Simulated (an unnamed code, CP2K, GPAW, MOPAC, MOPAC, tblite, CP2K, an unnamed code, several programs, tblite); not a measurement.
# What cheap methods get right for WSe2

Aim: run WSe2 through methods of unlike cost and see what each gets.

Computed with MOPAC, tblite, CP2K, the unnamed code (versions at each run) (no spin polarisation, static lattice; gaps from single points on the cell relaxed beforehand with r²SCAN+rVV10, unless a step's input says otherwise).

**The experiment to reproduce.**

“Time-resolved XUV ARPES with tunable 24–33 eV laser pulses at 30 meV resolution”, 2019, pmc:6684652 reports, for a bulk crystal of WSe2: band gap 1.3 eV (indirect).

The runs below are set against these values where they give the same quantity.

### 1 The starting structure

The structure is hexagonal, space group P6_3/mmc (No. 194). Conventional cell: a = 3.300 Å, b = 3.300 Å, c = 13.150 Å, α = 90.00°, β = 90.00°, γ = 120.00°. Around W (site symmetry -6m2) lie 6 Se at 2.53 Å. Se (site symmetry 3m) is surrounded by 3 W at 2.53 Å.

Structure file:

```xyz
6
Lattice="3.2997 0.0000 0.0000 -1.6499 2.8577 0.0000 0.0000 0.0000 13.1497" Properties=species:S:1:pos:R:3 pbc="T T T"
W     1.6499    0.9526    3.2876
W     0.0000    1.9051    9.8621
Se    0.0000    1.9051    4.9530
Se    1.6499    0.9526   11.5276
Se    0.0000    1.9051    1.6221
Se    1.6499    0.9526    8.1967
```

The structure type (database structure) is imposed and need not be the compound's stable one.

### 2 PM7 (semi-empirical, MOPAC 23.2.5)

The gap of PM6 and PM7 is a difference of Hartree-Fock-like orbital energies, with no screening; it often comes out too large, and it hangs on the parameters.

File run.mop:

```
PM7 1SCF GRADIENTS AUX(PRECISION=6) THREADS=1
crystal as a cluster of 3x3x1 conventional cells

W 1.649869 1 0.952552 1 3.287576 1
W -0.000000 1 1.905105 1 9.862119 1
Se -0.000000 1 1.905105 1 4.953042 1
Se 1.649869 1 0.952552 1 11.527587 1
Se -0.000000 1 1.905105 1 1.622108 1
Se 1.649869 1 0.952552 1 8.196653 1
W -0.000000 1 3.810209 1 3.287576 1
W -1.649869 1 4.762762 1 9.862119 1
Se -1.649869 1 4.762762 1 4.953042 1
Se -0.000000 1 3.810209 1 11.527587 1
Se -1.649869 1 4.762762 1 1.622108 1
Se -0.000000 1 3.810209 1 8.196653 1
W -1.649869 1 6.667866 1 3.287576 1
W -3.299738 1 7.620419 1 9.862119 1
Se -3.299738 1 7.620419 1 4.953042 1
Se -1.649869 1 6.667866 1 11.527587 1
Se -3.299738 1 7.620419 1 1.622108 1
Se -1.649869 1 6.667866 1 8.196653 1
W 4.949607 1 0.952552 1 3.287576 1
W 3.299738 1 1.905105 1 9.862119 1
Se 3.299738 1 1.905105 1 4.953042 1
Se 4.949607 1 0.952552 1 11.527587 1
Se 3.299738 1 1.905105 1 1.622108 1
Se 4.949607 1 0.952552 1 8.196653 1
W 3.299738 1 3.810209 1 3.287576 1
W 1.649869 1 4.762762 1 9.862119 1
Se 1.649869 1 4.762762 1 4.953042 1
Se 3.299738 1 3.810209 1 11.527587 1
Se 1.649869 1 4.762762 1 1.622108 1
Se 3.299738 1 3.810209 1 8.196653 1
W 1.649869 1 6.667866 1 3.287576 1
W -0.000000 1 7.620419 1 9.862119 1
Se -0.000000 1 7.620419 1 4.953042 1
Se 1.649869 1 6.667866 1 11.527587 1
Se -0.000000 1 7.620419 1 1.622108 1
Se 1.649869 1 6.667866 1 8.196653 1
W 8.249345 1 0.952552 1 3.287576 1
W 6.599476 1 1.905105 1 9.862119 1
Se 6.599476 1 1.905105 1 4.953042 1
Se 8.249345 1 0.952552 1 11.527587 1
Se 6.599476 1 1.905105 1 1.622108 1
Se 8.249345 1 0.952552 1 8.196653 1
W 6.599476 1 3.810209 1 3.287576 1
W 4.949607 1 4.762762 1 9.862119 1
Se 4.949607 1 4.762762 1 4.953042 1
Se 6.599476 1 3.810209 1 11.527587 1
Se 4.949607 1 4.762762 1 1.622108 1
Se 6.599476 1 3.810209 1 8.196653 1
W 4.949607 1 6.667866 1 3.287576 1
W 3.299738 1 7.620419 1 9.862119 1
Se 3.299738 1 7.620419 1 4.953042 1
Se 4.949607 1 6.667866 1 11.527587 1
Se 3.299738 1 7.620419 1 1.622108 1
Se 4.949607 1 6.667866 1 8.196653 1
Tv 9.899214 1 0.000000 1 0.000000 1
Tv -4.949607 1 8.572971 1 0.000000 1
Tv 0.000000 1 0.000000 1 13.149695 1
```

On the command line:

```console
> mopac run.mop
```

Standard output (excerpt; [...] marks lines left out):

```text
[...]
           Empirical Formula: W18 Se36  =    54 atoms
[...]
     SCF FIELD WAS ACHIEVED
[...]
                                                       MOPAC v23.2.5 Linux
          FINAL HEAT OF FORMATION =      37990.27685 KCAL/MOL =  158951.31833 KJ/MOL
          Calculated Heat of Formation is very large, re-run using keyword 'CHECK'
          H.o.F. per unit cell    =       2110.57094 KCAL, for 18 unit cells, unit cell = W1 Se2
          GRADIENT NORM           =      15155.17158          =       2062.35762 PER ATOM
          IONIZATION POTENTIAL    =          7.955114 EV
          HOMO LUMO ENERGIES (EV) =         -7.955 -2.970
          NO. OF FILLED LEVELS    =        162
          MOLECULAR WEIGHT        =       6151.8600         POINT GROUP:  C2h
          VOLUME OF UNIT CELL     =       1115.958 CUBIC ANGSTROMS
          DENSITY                 =          9.154 GRAMS/CC
[...]
                             CARTESIAN COORDINATES
   1    W        1.649869000     0.952552000     3.287576000
   2    W       -0.000000000     1.905105000     9.862119000
   3   Se       -0.000000000     1.905105000     4.953042000
   4   Se        1.649869000     0.952552000    11.527587000
   5   Se       -0.000000000     1.905105000     1.622108000
   6   Se        1.649869000     0.952552000     8.196653000
   7    W       -0.000000000     3.810209000     3.287576000
   8    W       -1.649869000     4.762762000     9.862119000
   9   Se       -1.649869000     4.762762000     4.953042000
  10   Se       -0.000000000     3.810209000    11.527587000
  11   Se       -1.649869000     4.762762000     1.622108000
  12   Se       -0.000000000     3.810209000     8.196653000
  13    W       -1.649869000     6.667866000     3.287576000
[...]
              NET ATOMIC CHARGES AND DIPOLE CONTRIBUTIONS
  ATOM NO.   TYPE          CHARGE      No. of ELECS.   s-Pop       p-Pop       d-Pop
    1          W           0.306716        5.6933     0.76526     1.47256     3.45547
    2          W           0.238383        5.7616     0.76531     1.51523     3.48108
    3         Se          -0.144896        6.1449     1.93068     4.21422
    4         Se          -0.150607        6.1506     1.92984     4.22077
    5         Se          -0.144857        6.1449     1.93068     4.21418
    6         Se          -0.150630        6.1506     1.92984     4.22079
    7          W           0.306704        5.6933     0.76526     1.47257     3.45547
    8          W           0.238418        5.7616     0.76530     1.51520     3.48108
    9         Se          -0.144910        6.1449     1.93068     4.21423
   10         Se          -0.150586        6.1506     1.92984     4.22075
   11         Se          -0.144840        6.1448     1.93068     4.21416
   12         Se          -0.150627        6.1506     1.92984     4.22079
[...]
 * JOB ENDED NORMALLY *
[...]
```

Hardware: 1 thread of Intel Xeon Platinum 8488C (Sapphire Rapids), shared host.

Gap 4.98 eV. The 54 atoms of the cluster fold only a few k-points onto the zone centre, so gap and energy may not be converged in the cluster's size. The state is unphysical (a heat of formation of +704 kcal/mol an atom), so these numbers say nothing of the crystal.

### 3 GFN1-xTB (tight binding, tblite 0.8.0)

File run.py:

```python
import json
from ase import Atoms
from ase.build import make_supercell
from ase.units import Bohr, GPa, Hartree
from tblite.interface import Calculator

atoms = Atoms(['W', 'W', 'Se', 'Se', 'Se', 'Se'],
              cell=[[3.29973807, 0.0, 0.0], [-1.64986904, 2.857657, 0.0], [0.0, 0.0, 13.14969497]],
              scaled_positions=[[0.666666667, 0.333333333, 0.250011587], [0.333333333, 0.666666667, 0.749988413], [0.333333333, 0.666666667, 0.376665911], [0.666666667, 0.333333333, 0.876642899], [0.333333333, 0.666666667, 0.123357101], [0.666666667, 0.333333333, 0.623334089]],
              pbc=True)
cluster = make_supercell(atoms, [[3, 0, 0], [0, 3, 0], [0, 0, 1]])
calc = Calculator('GFN1-xTB', cluster.numbers, cluster.positions / Bohr, lattice=cluster.cell[:] / Bohr, periodic=cluster.pbc)
calc.set('temperature', 0.02 / Hartree)
calc.set('max-iter', 150)
res = calc.singlepoint()
levels = res.get('orbital-energies') * Hartree
nv = round(res.get('orbital-occupations').sum() / 2)
cells = len(cluster) // len(atoms)
out = {'energy_per_cell': res.get('energy') * Hartree / cells, 'homo': levels[nv - 1], 'lumo': levels[nv],
       'stress': (-res.get('virial') * Hartree / cluster.get_volume() / GPa).tolist(), 'charges': res.get('charges')[:len(atoms)].tolist(), 'electrons': 2 * nv / cells}
json.dump(out, open('results.json', 'w'))
for key, value in out.items():
    print(key, value)
```

On the command line:

```console
> python run.py
```

Standard output:

```text
------------------------------------------------------------
  cycle        total energy    energy error   density error
------------------------------------------------------------
      1     -164.4312840510  -1.6428308E+02   7.0859915E-01
      2     -164.4256326221   5.6514288E-03   4.3400437E-01
      3     -164.0812634614   3.4436916E-01   1.5305739E-01
      4     -164.4369611585  -3.5569770E-01   2.1255968E-02
      5     -164.4390538366  -2.0926781E-03   8.8275282E-03
      6     -164.4371084549   1.9453817E-03   5.8858456E-03
      7     -164.4398758005  -2.7673456E-03   8.4700794E-05
      8     -164.4398758596  -5.9078957E-08   2.4387339E-05
      9     -164.4398758605  -9.3905328E-10   1.5958966E-05
------------------------------------------------------------

energy_per_cell -497.1818822043628
homo -7.96095622501581
lumo -5.972479770831665
stress [[-1.3334804264869322, -7.636951153132076e-05, 2.345229139355304e-07], [-7.636951153113661e-05, -1.3335691035671389, -1.354016389803986e-07], [2.345229139146822e-07, -1.3540163899162507e-07, -3.9012038017665227]]
charges [0.13654856259608272, 0.13654856259598513, -0.06825933494186567, -0.06826043056842379, -0.06826043056835797, -0.06825933494192683]
electrons 36.0
```

Gap 1.99 eV; pressure -2.2 GPa. The 54 atoms of the cluster fold only a few k-points onto the zone centre, so gap and energy may not be converged in the cluster's size.

Further single points at scaled volumes (the reference cell, shape and fractional coordinates held; logs not shown):

```tsv
volume (Å³/atom)	energy (meV/atom, from the lowest)
18.19	103.1
19.43	12.4
20.67	0.0
21.91	39.5
23.15	114.2
```

A third-order Birch-Murnaghan fit gives V₀ = 20.28 Å³ an atom and B₀ = 124 GPa, with shape and fractional coordinates held. In a layered crystal such scaling stretches the stiff bonds within the layers too, so it hides the weak binding between them.

### 4 GFN2-xTB (tight binding, tblite 0.8.0)

File run.py:

```python
import json
from ase import Atoms
from ase.build import make_supercell
from ase.units import Bohr, GPa, Hartree
from tblite.interface import Calculator

atoms = Atoms(['W', 'W', 'Se', 'Se', 'Se', 'Se'],
              cell=[[3.29973807, 0.0, 0.0], [-1.64986904, 2.857657, 0.0], [0.0, 0.0, 13.14969497]],
              scaled_positions=[[0.666666667, 0.333333333, 0.250011587], [0.333333333, 0.666666667, 0.749988413], [0.333333333, 0.666666667, 0.376665911], [0.666666667, 0.333333333, 0.876642899], [0.333333333, 0.666666667, 0.123357101], [0.666666667, 0.333333333, 0.623334089]],
              pbc=True)
cluster = make_supercell(atoms, [[3, 0, 0], [0, 3, 0], [0, 0, 1]])
calc = Calculator('GFN2-xTB', cluster.numbers, cluster.positions / Bohr, lattice=cluster.cell[:] / Bohr, periodic=cluster.pbc)
calc.set('temperature', 0.02 / Hartree)
calc.set('max-iter', 150)
res = calc.singlepoint()
levels = res.get('orbital-energies') * Hartree
nv = round(res.get('orbital-occupations').sum() / 2)
cells = len(cluster) // len(atoms)
out = {'energy_per_cell': res.get('energy') * Hartree / cells, 'homo': levels[nv - 1], 'lumo': levels[nv],
       'stress': (-res.get('virial') * Hartree / cluster.get_volume() / GPa).tolist(), 'charges': res.get('charges')[:len(atoms)].tolist(), 'electrons': 2 * nv / cells}
json.dump(out, open('results.json', 'w'))
for key, value in out.items():
    print(key, value)
```

On the command line:

```console
> python run.py
```

Standard output:

```text
------------------------------------------------------------
  cycle        total energy    energy error   density error
------------------------------------------------------------
      1     -159.4630562009  -1.6000747E+02   5.9643682E-01
      2     -69.57468353187   8.9888373E+01   3.5529434E+00
      3     -158.1149934743  -8.8540310E+01   1.9839370E-01
      4     -151.7892774750   6.3257160E+00   4.7904968E-01
      5     -162.5810754064  -1.0791798E+01   1.1069146E-01
      6     -162.6073521755  -2.6276769E-02   3.9595448E-02
      7     -162.6343793873  -2.7027212E-02   1.9018178E-02
      8     -162.6395053013  -5.1259140E-03   2.3806494E-02
      9     -162.6594920771  -1.9986776E-02   5.2897530E-03
     10     -162.6597059539  -2.1387674E-04   3.6825806E-03
     11     -162.6596899288   1.6025029E-05   3.4349015E-03
     12     -162.6595270558   1.6287300E-04   3.4271394E-03
     13     -162.6594593968   6.7658976E-05   3.3575422E-03
     14     -162.6594880251  -2.8628212E-05   3.0700700E-03
     15     -162.6595578002  -6.9775099E-05   2.8613338E-03
     16     -162.6599137832  -3.5598299E-04   1.4006417E-03
     17     -162.6599438462  -3.0063005E-05   1.2726092E-03
     18     -162.6600631732  -1.1932704E-04   6.0888521E-04
     19     -162.6600886693  -2.5496151E-05   1.7780558E-04
     20     -162.6600891280  -4.5869490E-07   1.8096177E-04
     21     -162.6600896864  -5.5840326E-07   1.3331882E-04
     22     -162.6600904010  -7.1455173E-07   5.7842765E-05
     23     -162.6600904536  -5.2638256E-08   4.5757629E-05
     24     -162.6600904668  -1.3132620E-08   4.4250341E-05
     25     -162.6600905475  -8.0739085E-08   3.3899860E-06
------------------------------------------------------------

 total:                                  17.354 sec
energy_per_cell -491.8007238496352
homo -9.294432040275952
lumo -8.374893222722447
stress [[2.666788470377219, -9.679962533840963e-06, -8.00253542717354e-08], [-9.679962534066567e-06, 2.6667781598264493, -1.809136648364119e-08], [-8.00253543328811e-08, -1.809136628936877e-08, -1.6125834774885879]]
charges [0.038264857467952273, 0.03826483675062442, -0.019140622273828782, -0.019121318229059894, -0.019121320518599362, -0.01914062008140626]
electrons 36.0
```

Gap 0.92 eV; pressure 1.2 GPa. The 54 atoms of the cluster fold only a few k-points onto the zone centre, so gap and energy may not be converged in the cluster's size.

Further single points at scaled volumes (the reference cell, shape and fractional coordinates held; logs not shown):

```tsv
volume (Å³/atom)	energy (meV/atom, from the lowest)
18.19	123.7
19.43	32.4
20.67	0.0
21.91	7.2
23.15	38.5
```

A third-order Birch-Murnaghan fit gives V₀ = 21.01 Å³ an atom and B₀ = 74 GPa, with shape and fractional coordinates held. In a layered crystal such scaling stretches the stiff bonds within the layers too, so it hides the weak binding between them.

### 5 PBE/DZVP (small basis, CP2K 2026.2)

A small atomic basis brings errors of its own in gap and pressure, and the grid adds noise to the pressure.

File run.inp:

```
&GLOBAL
 PROJECT run
 RUN_TYPE ENERGY_FORCE
 PRINT_LEVEL LOW
&END GLOBAL
&FORCE_EVAL
 METHOD QS
 STRESS_TENSOR ANALYTICAL
 &DFT
  BASIS_SET_FILE_NAME BASIS_MOLOPT
  POTENTIAL_FILE_NAME GTH_POTENTIALS
  &QS
   EXTRAPOLATION USE_GUESS
  &END QS
  &MGRID
   CUTOFF 350
   REL_CUTOFF 50
  &END MGRID
  &XC
   &XC_FUNCTIONAL PBE
   &END XC_FUNCTIONAL
  &END XC
  &KPOINTS
   SCHEME MONKHORST-PACK 5 5 3
   SYMMETRY F
   FULL_GRID F
  &END KPOINTS
  &SCF
   ADDED_MOS 12
   EPS_SCF 1e-6
   MAX_SCF 80
   &DIAGONALIZATION
   &END DIAGONALIZATION
   &MIXING
    METHOD BROYDEN_MIXING
    ALPHA 0.3
   &END MIXING
   &SMEAR
    METHOD FERMI_DIRAC
    ELECTRONIC_TEMPERATURE [K] 232
   &END SMEAR
   &PRINT
    &ITERATION_INFO
    &END ITERATION_INFO
   &END PRINT
  &END SCF
  &PRINT
   &BAND_STRUCTURE
    FILE_NAME bands.bs
    ADDED_MOS 6
    &KPOINT_SET
     UNITS B_VECTOR
     SPECIAL_POINT 0.00000000 0.00000000 0.00000000
     NPOINTS 0
    &END KPOINT_SET
    &KPOINT_SET
     UNITS B_VECTOR
     SPECIAL_POINT 0.50000000 0.00000000 0.00000000
     NPOINTS 0
    &END KPOINT_SET
    &KPOINT_SET
     UNITS B_VECTOR
     SPECIAL_POINT 0.33333333 0.33333333 0.00000000
     NPOINTS 0
    &END KPOINT_SET
    &KPOINT_SET
     UNITS B_VECTOR
     SPECIAL_POINT 0.00000000 0.00000000 0.50000000
     NPOINTS 0
    &END KPOINT_SET
    &KPOINT_SET
     UNITS B_VECTOR
     SPECIAL_POINT 0.50000000 0.00000000 0.50000000
     NPOINTS 0
    &END KPOINT_SET
    &KPOINT_SET
     UNITS B_VECTOR
     SPECIAL_POINT 0.33333333 0.33333333 0.50000000
     NPOINTS 0
    &END KPOINT_SET
    &KPOINT_SET
     UNITS B_VECTOR
     SPECIAL_POINT 0.17968700 0.17968800 0.00000000
     NPOINTS 0
    &END KPOINT_SET
    &KPOINT_SET
     UNITS B_VECTOR
     SPECIAL_POINT 0.25000000 0.00000000 0.00000000
     NPOINTS 0
    &END KPOINT_SET
    &KPOINT_SET
     UNITS B_VECTOR
     SPECIAL_POINT 0.00000000 0.25000000 0.00000000
     NPOINTS 0
    &END KPOINT_SET
    &KPOINT_SET
     UNITS B_VECTOR
     SPECIAL_POINT 0.00000000 0.00000000 0.25000000
     NPOINTS 0
    &END KPOINT_SET
    &KPOINT_SET
     UNITS B_VECTOR
     SPECIAL_POINT 0.25000000 0.25000000 0.00000000
     NPOINTS 0
    &END KPOINT_SET
    &KPOINT_SET
     UNITS B_VECTOR
     SPECIAL_POINT 0.25000000 0.00000000 0.25000000
     NPOINTS 0
    &END KPOINT_SET
    &KPOINT_SET
     UNITS B_VECTOR
     SPECIAL_POINT 0.00000000 0.25000000 0.25000000
     NPOINTS 0
    &END KPOINT_SET
    &KPOINT_SET
     UNITS B_VECTOR
     SPECIAL_POINT 0.25000000 0.25000000 0.25000000
     NPOINTS 0
    &END KPOINT_SET
   &END BAND_STRUCTURE
  &END PRINT
 &END DFT
 &SUBSYS
  &CELL
   A 3.29973807 0.00000000 0.00000000
   B -1.64986904 2.85765700 0.00000000
   C 0.00000000 0.00000000 13.14969497
  &END CELL
  &COORD
   SCALED
   W 0.66666667 0.33333333 0.25001159
   W 0.33333333 0.66666667 0.74998841
   Se 0.33333333 0.66666667 0.37666591
   Se 0.66666667 0.33333333 0.87664290
   Se 0.33333333 0.66666667 0.12335710
   Se 0.66666667 0.33333333 0.62333409
  &END COORD
  &KIND W
   BASIS_SET DZVP-MOLOPT-SR-GTH
   POTENTIAL GTH-PBE
  &END KIND
  &KIND Se
   BASIS_SET DZVP-MOLOPT-SR-GTH
   POTENTIAL GTH-PBE
  &END KIND
 &END SUBSYS
 &PRINT
  &STRESS_TENSOR
  &END STRESS_TENSOR
  &FORCES
  &END FORCES
 &END PRINT
&END FORCE_EVAL
```

On the command line:

```console
> cp2k.psmp -i run.inp
```

Standard output (excerpt; [...] marks lines left out):

```text
CP2K| version string:                                       CP2K version 2026.2
[...]
                             - Atoms:                                          6
[...]
                             - Spherical basis functions:                    104
[...]
 Number of electrons:                                                         52
[...]
     1 NoMix/Diag. 0.30E+00     1.52939372      -175.3558507296 -1.75E+02
[...]
    12 Broy./Diag. 0.30E+00     0.00000067      -174.3313130418  1.42E-05
  *** SCF run converged in    12 steps ***
[...]
  Overlap energy of the core charge distribution:               0.00000002553097
  Self energy of the core charge distribution:               -284.43021706525235
  Core Hamiltonian energy:                                     62.35010536190783
  Hartree energy:                                              71.57799937005230
  Exchange-correlation energy:                                -23.82920073404579
  Electronic entropic energy:                                  -0.00000000000008
  Fermi energy:                                                 0.30706668176628
  Total energy:                                              -174.33131304180714
  Total energy (extrapolated to T->0):                       -174.33131304180711
[...]
 ENERGY| Total FORCE_EVAL ( QS ) energy [hartree]           -174.331315399532514
 FORCES| Atomic forces [hartree/bohr]
 FORCES|   Atom     x               y               z               |f|
 FORCES|      1 -1.46465425E-08  3.53824298E-10 -2.84641348E-06   2.84645118E-06
 FORCES|      2  1.46465283E-08  1.72723867E-09  2.84208037E-06   2.84211864E-06
 FORCES|      3  6.49774196E-09 -2.35680500E-08  6.21691001E-03   6.21691001E-03
 FORCES|      4 -6.49765455E-09  1.72596385E-08  6.22009574E-03   6.22009574E-03
 FORCES|      5  6.49765693E-09  8.75560059E-09 -6.22009658E-03   6.22009658E-03
 FORCES|      6 -6.49774447E-09 -4.52842095E-09 -6.21690483E-03   6.21690483E-03
 FORCES| Sum    -1.43153013E-14 -1.68821624E-13  2.96507957E-12
 FORCES| Total atomic force                                       2.96991625E-12
[...]
```

It took 44 s on 2 threads of Intel Xeon Platinum 8488C (Sapphire Rapids), shared host; peak memory 0.45 GiB.

Gap 1.03 eV; pressure 4.0 GPa.

Further single points at scaled volumes (the reference cell, shape and fractional coordinates held; logs not shown):

```tsv
volume (Å³/atom)	energy (meV/atom, from the lowest)
18.19	229.9
19.43	68.3
20.67	0.1
21.91	0.0
23.15	49.5
```

A third-order Birch-Murnaghan fit gives V₀ = 21.27 Å³ an atom and B₀ = 128 GPa, with shape and fractional coordinates held. In a layered crystal such scaling stretches the stiff bonds within the layers too, so it hides the weak binding between them.

(Part 1 of 2 ends here.)
